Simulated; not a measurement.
A plane-wave DFT run (scalar-relativistic PAW potentials unless the input names others): input and command.

```yaml
crystal:
  lattice:
    - [0.0, 3.0703889651, 3.0703889651]
    - [3.0703889651, 0.0, 3.0703889651]
    - [3.0703889651, 3.0703889651, 0.0]
  atoms:
    - { symbol: Xx, position: [0.25, 0.25, 0.25] }
    - { symbol: Li, position: [0.0, 0.0, 0.0] }
    - { symbol: Al, position: [0.75, 0.75, 0.75] }
    - { symbol: Al, position: [0.5, 0.5, 0.5] }
basis:
  ecutwfc: 500
kpoints:
  mp_grid: { grid: [12, 12, 12] }
hamiltonian:
  xc: r2scan
scf:
  occupations: { method: gaussian, width: 0.1 }
  max_iter: 80
output:
  forces: true
  eigenvalues: true
  stress: true
```

```bash
dft run input.yaml --threads 1 --pin off --max-ram 1331MiB --backend cpu --events-out ev --progress --plain --runs-dir out
```

Question: What will the program do with this input?

Answer: The program refuses it, because of an unknown element (crystal.atoms[0].symbol: "Li" → "Xx"). With the sound run's settings it is accepted.

Abridged log:
```
Error: YAML parse error: error: line 7 column 17: `Xx` is not an element symbol (H … Og, case-exact)
 --> <input>:7:17
  |
5 |     - [3.0703889651, 3.0703889651, 0.0]
6 |   atoms:
7 |     - { symbol: Xx, position: [0.25, 0.25, 0.25] }
  |                 ^ `Xx` is not an element symbol (H … Og, case-exact)
8 |     - { symbol: Li, position: [0.0, 0.0, 0.0] }
9 |     - { symbol: Al, position: [0.75, 0.75, 0.75] }
  |
```